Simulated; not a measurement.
CaAs2Pd2:

```
Pd As Ca
1.0
    -2.15490    2.15490    5.11336
     2.15490   -2.15490    5.11336
     2.15490    2.15490   -5.11336
Pd As Ca
2 2 1
Cartesian
  2.1549 0.0000 2.5567
  0.0000 2.1549 2.5567
  0.0000 0.0000 6.3432
  0.0000 0.0000 3.8836
  0.0000 0.0000 0.0000
```

The cell is a database's computed one.

- Program: an electronic-structure code
- Task: relaxation of cell and atoms
- Functional: BLYP
- Dispersion: D4
- Potentials or basis: built-in PAW
- Cutoff: 420 eV (not typed: the program's choice for these potentials)
- k mesh: 9 × 9 × 9
- Occupations: fermi-dirac, width 0.05 eV
- Spin: no spin polarisation

At the start: volume 19.00 Å³/atom.

Problem. Where does the relaxation end?

Solution. It ends after 4 steps and the volume is 19.36 Å³/atom (+1.9 %); space group I4/mmm (No. 139, to 0.05 Å).

Step by step:
```tsv
step	energy change (eV)	largest force (eV/Å)	volume (Å³)
1	0.0000	0.2119	94.98
2	-0.0112	0.0158	97.07
3	-0.0115	0.0027	96.80
4	-0.0119	0.0027	96.80
```

Final structure:
```
Pd As Ca
1.0
    -2.17195    2.17195    5.12990
     2.17195   -2.17195    5.12990
     2.17195    2.17195   -5.12990
Pd As Ca
2 2 1
Cartesian
  2.1719 0.0000 2.5649
  0.0000 2.1719 2.5649
  0.0000 0.0000 6.3592
  0.0000 0.0000 3.9005
  0.0000 0.0000 0.0000
```

Caveat: the plane-wave basis is chosen anew once the cell has moved, so the energies of steps on either side of that aren't comparable; pairwise dispersion overbinds metals, which lowers pressure and volume; the PAW data sets come from PBE, with cores solved anew for the run's functional, which leaves a small shift of forces and pressure.

Run time: the BLYP+D4 cell relaxation behind this (5 atoms in its input) took 12 s of wall time on 2 threads of AMD EPYC 9R45 (Zen 5), with a peak memory of 0.65 GiB. The command was `dft run input.yaml --threads 2 --pin off --max-ram 5632MiB --backend cpu --events-out ev --progress --plain --runs-dir out`. The host was shared, and the program was a development build.
